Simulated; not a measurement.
Single points with PBE, PAW, spin-restricted, at the geometries given.

Problem. Which of them gave these results: gap on the mesh 3.57 eV, pressure -4.2 GPa, largest force 0.00 eV/Å, largest positive Bader charge +0.87 e?
A.
LaS (420 eV, 10×10×10 mesh on the cell that ran, as a rule the primitive one, fermi-dirac 0.1 eV)
Space group Fm-3m (No. 225). a = 5.764 Å, b = 5.764 Å, c = 5.764 Å, α = 90.00°, β = 90.00°, γ = 90.00°
```csv
atom,site,symmetry,x,y,z
La,4a,m-3m,0.0000,0.0000,0.0000
S,4b,m-3m,0.5000,0.0000,0.0000
```
B.
K2PtBr6 (420 eV, 5×5×5 mesh on the cell that ran, as a rule the primitive one, fermi-dirac 0.1 eV)
```
Pt K Br
1.0
     0.00000    5.12801    5.12801
     5.12801    0.00000    5.12801
     5.12801    5.12801    0.00000
Pt K Br
1 2 6
Direct
  0.00000 0.00000 0.00000
  0.25000 0.25000 0.25000
  0.75000 0.75000 0.75000
  0.76000 0.24000 0.24000
  0.24000 0.76000 0.24000
  0.24000 0.76000 0.76000
  0.76000 0.24000 0.76000
  0.24000 0.24000 0.76000
  0.76000 0.76000 0.24000
```
C.
Li2S (420 eV, 7×7×7 mesh on the cell that ran, as a rule the primitive one, tetrahedron)
Space group Fm-3m (No. 225). a = 5.962 Å, b = 5.962 Å, c = 5.962 Å, α = 90.00°, β = 90.00°, γ = 90.00°
```csv
atom,site,symmetry,x,y,z
Li,8c,-43m,0.2500,0.7500,0.7500
S,4a,m-3m,0.0000,0.0000,0.0000
```

Solution. C. The others gave K2PtBr6: gap 1.23 eV, 2.4 GPa; LaS: no gap, 5.7 GPa.

Origins: K2PtBr6, a database entry at a rescaled volume; LaS, a database entry at a rescaled volume; Li2S, a known structure type with other elements, at an estimated volume. Caveats for one or more cells: no spin-orbit coupling, which can shift this gap by tenths of an eV; many states at the Fermi level without spin polarisation, so a magnetic state may lie lower; empty levels are not fully converged.

Timing: 3 timed runs behind this (inputs of 2 to 9 atoms) took 7.5 to 68 s of wall time each, on one thread (processor not recorded). The program was a development build.
